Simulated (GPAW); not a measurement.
The system is Zn2SeS.

```xyz
4
Lattice="3.9093 0.0000 0.0000 0.0000 3.9093 0.0000 0.0000 0.0000 5.5221" Properties=species:S:1:pos:R:3 pbc="T T T"
Se    0.0000    0.0000    2.7611
Zn    0.0000    1.9546    1.3084
Zn    1.9546    0.0000    4.2137
S     1.9546    1.9546    0.0000
```

The cell comes from a database or a generator and needn't be the stable form of this composition.

Base run:

```yaml
Program: GPAW 26.7.0
Functional: TB-mBJ
Potentials_or_basis: GPAW PAW data sets for LDA (gpaw-data 1.2.1)
Cutoff: 600 eV
Basis: pw
k_mesh: 6 × 6 × 4
Occupations: fermi-dirac, width 0.05 eV
Spin: no spin polarisation
```

Its results: band gap on the k mesh 3.06 eV, direct.

**Question.** The run is repeated on the same cell with these changes: functional from TB-mBJ to r2SCAN; potentials or basis from GPAW PAW data sets for LDA (gpaw-data 1.2.1) to GPAW PAW data sets (gpaw-data 1.2.1). What comes out?

**Answer.** Band gap on the k mesh 2.17 eV, direct.

Caveats: a model potential gives levels but no total energy (some runs).

Wall time of the runs with 4 atoms in the input: TB-mBJ single point, 3.9 min; r2SCAN band structure, 8.1 min. They ran on one thread of Arm Neoverse V2. Each time covers all that its run computed. The hosts were shared with other jobs, which can slow a run.
